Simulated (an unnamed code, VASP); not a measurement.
LiHF2: VASP beside the unnamed code

File INCAR:

```
  PREC = Accurate
  ENCUT = 520
  EDIFF = 1E-7
  ISMEAR = 0
  SIGMA = 0.02
  LREAL = False
  LASPH = True
  NELM = 100
  ALGO = Normal
  ISIF = 2
  LWAVE = False
  LCHARG = False
  GGA = PE
  NBANDS = 17
```

The input KPOINTS:

```
Automatic mesh
0
Gamma
  9 9 9
```

File POSCAR:

```
LiHF2
1.0
    1.4517562978      0.8381718893      4.5833638186
   -1.4517562978      0.8381718893      4.5833638186
    0.0000000000     -1.6763437787      4.5833638186
Li H F
1 1 2
Direct
    0.0000000000      0.0000000000      0.0000000000
    0.5000000000      0.5000000000      0.5000000000
    0.3971086767      0.3971086767      0.3971086767
    0.6028913233      0.6028913233      0.6028913233
```

Input for the unnamed code:

```yaml
crystal:
  lattice:
    - [1.4517562978, 0.8381718893, 4.5833638186]
    - [-1.4517562978, 0.8381718893, 4.5833638186]
    - [0.0, -1.6763437787, 4.5833638186]
  atoms:
    - { symbol: Li, position: [0.0, 0.0, 0.0] }
    - { symbol: H, position: [0.5, 0.5, 0.5] }
    - { symbol: F, position: [0.3971086767, 0.3971086767, 0.3971086767] }
    - { symbol: F, position: [0.6028913233, 0.6028913233, 0.6028913233] }
basis:
  ecutwfc: 420
kpoints:
  mp_grid: { grid: [9, 9, 9] }
hamiltonian:
  xc: pbe
scf:
  occupations: { method: gaussian, width: 0.02 }
output:
  forces: true
  stress: true
  eigenvalues: true
```

Alike in both runs: task single point; functional PBE; k mesh 9 × 9 × 9; occupations gaussian, width 0.02 eV; no spin polarisation.

|  | VASP | unnamed code |
| --- | --- | --- |
| version | VASP 6.6.1 | unnamed code |
| potentials or method | VASP PAW PBE potentials, release 64 (Li_sv, H, F) | scalar-relativistic, plane waves, PAW |
| plane-wave cutoff (eV) | 520 | 420 |
| valence electrons in the cell | 18 | 18 |

The unnamed code gave:

* gap on the k mesh at the Fermi level (eV): 5.65
* least direct gap on the mesh (eV): 5.77
* rms of the force components (eV/Å): 1.841

Q: Which values does VASP return?

A: gap on the k mesh at the Fermi level (eV): 5.63; least direct gap on the mesh (eV): 5.75; rms of the force components (eV/Å): 1.843.

Atom by atom the forces differ by 0.003 eV/Å (rms over components). With one functional, cell and mesh, what is left measures potentials, basis and numerics.

Caveats: an odd mesh through Γ misses points on the zone boundary, where band edges often lie; forces of over 1 eV/Å show positions far from the minimum, so gaps and moduli don't describe the material at rest.

Cost of the runs:

- unnamed code: 2.3 s of wall time on 1 thread (processor not recorded), started by `dft run input.yaml --threads 1 --pin off --max-ram 1331MiB --backend cpu --events-out ev --progress --plain --runs-dir out`.

Each time is that of a single run on a host shared with other jobs, which can slow it. A run may also have computed things that aren't shown. The unnamed code was a development build. These times show the scale of the cost.
